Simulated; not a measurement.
# Sr: what changed settings do

All trials start from this input:

```yaml
crystal:
  lattice:
    - [-2.425, 2.425, 2.425]
    - [2.425, -2.425, 2.425]
    - [2.425, 2.425, -2.425]
  atoms:
    - { symbol: Sr, position: [0.0, 0.0, 0.0] }
basis:
  ecutwfc: 420
kpoints:
  mp_grid: { grid: [4, 4, 4] }
hamiltonian:
  xc: pbe
scf:
  occupations: { method: gaussian, width: 0.1 }
output:
  forces: true
  stress: true
  eigenvalues: true
```

Command:

```bash
dft run input.yaml --threads 1 --pin off --max-ram 1331MiB --backend cpu --events-out ev --progress --plain --runs-dir out
```

The run converges in 6 SCF iterations on 8 irreducible k-points: pressure -0.79 GPa, no gap.

These settings were drawn at random to show what each does; none of the numbers is a converged property of the crystal. Each trial's input is given as a difference from the reference's; energies are extrapolated to zero smearing where there is one, and pressure is positive in compression.

Trial 1:

```diff
 basis:
-  ecutwfc: 420
+  ecutwfc: "8 Ha"
 kpoints:
-  mp_grid: { grid: [4, 4, 4] }
+  mp_grid: { grid: [1, 1, 1] }
 scf:
+  max_iter: 40
 output:
+  dos: {}
```

The run converges in 6 SCF iterations on 1 irreducible k-point: energy 4.17 eV per atom below the reference, pressure -3.87 GPa (unreliable at so low a cutoff), gap on the sampled k-points 5.92 eV (the reference is a metal, so it comes from the sampling or the changed settings). It warns that the cutoff lies under the recommended one, 420 eV for these potentials.

Trial 2:

```diff
 basis:
-  ecutwfc: 420
+  ecutwfc: 330
 kpoints:
+  band_path: { path: [VBM, CBM], npoints: 5 }
```

The run converges in 6 SCF iterations on 8 irreducible k-points: energy 0.66 meV per atom above the reference, pressure -0.79 GPa, no gap. It warns that the cutoff lies under the recommended one, 420 eV for these potentials.

Trial 3:

```diff
 basis:
-  ecutwfc: 420
+  ecutwfc: 400
 kpoints:
-  mp_grid: { grid: [4, 4, 4] }
+  mp_grid: { grid: [1, 1, 1] }
 hamiltonian:
+  dispersion: d4
 scf:
+  mixing: { beta: 0.15 }
+  max_iter: 56
+relax:
+  adjacent_minimum: "off"
+  f_tol: 0.008
+  max_steps: 10
```

The relaxation ends after 1 step and 6 SCF iterations, 0.00 meV per atom in free energy under its start, at 57.04 Å³/atom: pressure -4.18 GPa, gap on the sampled k-points 5.87 eV (the reference is a metal, so it comes from the sampling or the changed settings). It warns that the cutoff lies under the recommended one, 420 eV for these potentials; that the SCF threshold is loose for the stress.

Trial 4:

```diff
 basis:
-  ecutwfc: 420
+  ecutwfc: "15 Ha"
```

The run converges in 6 SCF iterations on 8 irreducible k-points: energy 0.04 meV per atom above the reference, pressure -0.79 GPa, no gap. It warns that the cutoff lies under the recommended one, 420 eV for these potentials.

Trial 5 (strained):

```diff
 crystal:
   lattice:
-    - [-2.425, 2.425, 2.425]
-    - [2.425, -2.425, 2.425]
-    - [2.425, 2.425, -2.425]
+    - [-2.4104534144, 2.5792631694, 2.5478326148]
+    - [2.6091060138, -2.3325652472, 2.499787292]
+    - [2.2840077451, 2.2061195779, -2.3011346926]
 kpoints:
-  mp_grid: { grid: [4, 4, 4] }
+  mp_grid: { grid: [1, 1, 1] }
```

The run converges in 6 SCF iterations on 1 irreducible k-point: energy 4.17 eV per atom below the reference, pressure -3.97 GPa, gap on the sampled k-points 5.23 eV (the reference is a metal, so it comes from the sampling or the changed settings).

Trial 6:

```diff
 kpoints:
-  mp_grid: { grid: [4, 4, 4] }
+  mp_grid: { kspacing: 0.85 }
+  band_path: { path: [[0, 0, 0], [0.5, 0, 0], [0.5, 0.5, 0.5]], npoints: 4 }
 hamiltonian:
-  xc: pbe
+  xc: revpbe0
+  dispersion: d4
 scf:
+  convergence: { dr2_threshold: "1e-3 eV" }
```

It warns that an analysis pass after the SCF failed; that the count of filled bands differs between k-points; that the SCF threshold is loose for the forces; that the threshold of exact exchange is loose for the stress; that the SCF threshold is loose for the stress. The run ends with an error:

```text
Error: the pass "band path" is not served: it follows an SCF under a hybrid functional, so it would have to apply that functional's exchange operator directly, as a sum over orbital pairs, which on k-points of its own, be they those of the SCF's mesh …
```

Next try, with these keys changed back:

```diff
 scf:
-  convergence: { dr2_threshold: "1e-3 eV" }
```

The message stays the same; the change is kept.

Next try, with these keys changed back:

```diff
 kpoints:
-  band_path: { path: [[0, 0, 0], [0.5, 0, 0], [0.5, 0.5, 0.5]], npoints: 4 }
```

The run converges in 27 SCF iterations on 4 irreducible k-points: pressure 0.13 GPa, no gap. It warns that the count of filled bands differs between k-points; that the threshold of exact exchange is loose for the stress; that the SCF threshold is loose for the stress.

Timing: 9 timed runs behind this (2 unconverged or failed) lasted 0.75 to 24 s of wall time each (median 2.4 s), on one thread (processor not recorded). Of these: PBE+D4 relaxation, 1.6 s; PBE single point (5 runs), 0.75 to 7.5 s each; revPBE0+D4 single point, 18 s. The times give a sense of scale, and aren't a controlled comparison. The program was a development build.
